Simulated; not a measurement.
Two inputs for CaSiBHO₅

This input was run with an electronic-structure code:

```yaml
crystal:
  lattice:
    - [4.902418, 0.0, 0.0]
    - [0.0, 7.703106, 0.0]
    - [-0.03728, 0.0, 9.716873]
  atoms:
    - { symbol: Ca, position: [0.99073, 0.896983, 0.337094] }
    - { symbol: Ca, position: [0.00927, 0.103017, 0.662906] }
    - { symbol: Ca, position: [0.99073, 0.603017, 0.837094] }
    - { symbol: Ca, position: [0.00927, 0.396983, 0.162906] }
    - { symbol: Si, position: [0.53248, 0.264446, 0.915669] }
    - { symbol: Si, position: [0.53248, 0.235554, 0.415669] }
    - { symbol: Si, position: [0.46752, 0.764446, 0.584331] }
    - { symbol: Si, position: [0.46752, 0.735554, 0.084331] }
    - { symbol: B, position: [0.43251, 0.090763, 0.159615] }
    - { symbol: B, position: [0.56749, 0.909237, 0.840385] }
    - { symbol: B, position: [0.56749, 0.590763, 0.340385] }
    - { symbol: B, position: [0.43251, 0.409237, 0.659615] }
    - { symbol: H, position: [0.193173, 0.957117, 0.923646] }
    - { symbol: H, position: [0.806827, 0.457117, 0.576354] }
    - { symbol: H, position: [0.806827, 0.042883, 0.076354] }
    - { symbol: H, position: [0.193173, 0.542883, 0.423646] }
    - { symbol: O, position: [0.739306, 0.087708, 0.164335] }
    - { symbol: O, position: [0.761694, 0.100838, 0.462783] }
    - { symbol: O, position: [0.668821, 0.700013, 0.45663] }
    - { symbol: O, position: [0.684643, 0.085742, 0.854334] }
    - { symbol: O, position: [0.739306, 0.412292, 0.664335] }
    - { symbol: O, position: [0.673082, 0.665701, 0.210258] }
    - { symbol: O, position: [0.761694, 0.399162, 0.962783] }
    - { symbol: O, position: [0.315357, 0.585742, 0.645666] }
    - { symbol: O, position: [0.260694, 0.912292, 0.835665] }
    - { symbol: O, position: [0.238306, 0.600838, 0.037217] }
    - { symbol: O, position: [0.315357, 0.914258, 0.145666] }
    - { symbol: O, position: [0.326918, 0.165701, 0.289742] }
    - { symbol: O, position: [0.238306, 0.899162, 0.537217] }
    - { symbol: O, position: [0.684643, 0.414258, 0.354334] }
    - { symbol: O, position: [0.331179, 0.200013, 0.04337] }
    - { symbol: O, position: [0.260694, 0.587708, 0.335665] }
    - { symbol: O, position: [0.331179, 0.299987, 0.54337] }
    - { symbol: O, position: [0.668821, 0.799987, 0.95663] }
    - { symbol: O, position: [0.673082, 0.834299, 0.710258] }
    - { symbol: O, position: [0.326918, 0.334299, 0.789742] }
kpoints:
  mp_grid: { grid: [4, 3, 2] }
scf:
  occupations: { method: fermi_dirac, width: 0.02 }
hamiltonian:
  xc: pbe
  pseudopotentials: { kind: paw }
  dispersion: d3bjatm
output:
  forces: true
  stress: true
  populations: true
  efg:
    quadrupole_moments_barn: { Ca: -0.0408, B: 0.04059, H: 0.00285783, O: -0.02558 }
    contact_densities: true
basis:
  ecutwfc: "550 eV"
```

```sh
dft run input.yaml --threads 1 --pin off --max-ram 2560MiB --backend cpu --events-out ev --progress --plain --runs-dir out
```

It converged. Of its output the block on the nuclei alone is shown, without the SCF iterations, energies, forces and stress (one atom of each set):

```
--- PAW observables at the nuclei: V_zz in 10²¹ V/m², potentials from the cell's mean, atoms counted from 1 ---
  atom   1  Ca V_zz =    +1.994789   η = 0.9577   by run symmetry: allowed   C_q = -1.9679 MHz
            electrostatic potential = -2214.278707 V   contact ρ = 41252.738563 e/Å³
  atom   5  Si V_zz =    -3.375906   η = 0.5235   by run symmetry: allowed
            electrostatic potential = -1357.199610 V   contact ρ = 12802.841707 e/Å³
  atom   9  B  V_zz =    +0.171803   η = 0.4157   by run symmetry: allowed   C_q = +0.1686 MHz
            electrostatic potential = -321.112713 V   contact ρ = 485.464057 e/Å³
  atom  13  H  V_zz =    +3.747217   η = 0.0796   by run symmetry: allowed   C_q = +0.2589 MHz
            electrostatic potential = -38.561277 V   contact ρ = 2.970657 e/Å³
  atom  17  O  V_zz =   +11.897412   η = 0.8307   by run symmetry: allowed   C_q = -7.3588 MHz
            electrostatic potential = -620.565877 V   contact ρ = 2155.023834 e/Å³
  atom  18  O  V_zz =    +5.234587   η = 0.3174   by run symmetry: allowed   C_q = -3.2377 MHz
            electrostatic potential = -622.446625 V   contact ρ = 2155.693801 e/Å³
  atom  19  O  V_zz =    +8.739689   η = 0.6216   by run symmetry: allowed   C_q = -5.4057 MHz
            electrostatic potential = -621.131617 V   contact ρ = 2154.579906 e/Å³
  atom  20  O  V_zz =    +8.627799   η = 0.5593   by run symmetry: allowed   C_q = -5.3365 MHz
            electrostatic potential = -621.151654 V   contact ρ = 2154.470101 e/Å³
  atom  22  O  V_zz =    +8.568399   η = 0.6007   by run symmetry: allowed   C_q = -5.2997 MHz
            electrostatic potential = -620.959050 V   contact ρ = 2154.448343 e/Å³
```

Task: Can these gradients be trusted, and how do they compare with a run on standard settings?

Result: They agree with the standard run. Against the standard input the change is `basis.ecutwfc`: not typed → 550 eV; `hamiltonian.dispersion`: not typed → d3bjatm. A site carries the number of its first atom; V_zz in 10²¹ V/m².

```tsv
site	atom	V_zz standard	η standard	V_zz here	η here
Ca	1	1.99	0.96	1.99	0.96
Si	5	-3.38	0.52	-3.38	0.52
B	9	0.17	0.42	0.17	0.42
H	13	3.79	0.08	3.75	0.08
O17	17	11.89	0.83	11.90	0.83
O18	18	5.22	0.32	5.23	0.32
O19	19	8.72	0.62	8.74	0.62
O20	20	8.61	0.56	8.63	0.56
O22	22	8.55	0.60	8.57	0.60
```

The largest change of V_zz is on H, from 3.79 to 3.75. In per cent, |V_zz| changes by 0 on Ca, 0 on Si, -1 on H, 0 on O (all sites that start above 0.5). The dispersion term itself leaves the density as it is. SCF iterations: 8 and 8.

Of two timed runs behind this (inputs of 36 atoms), the shorter needed 56 s of wall time and the longer 80 s, on one thread of Intel Xeon Platinum 8488C (Sapphire Rapids). The hosts were shared, and the program was a development build.
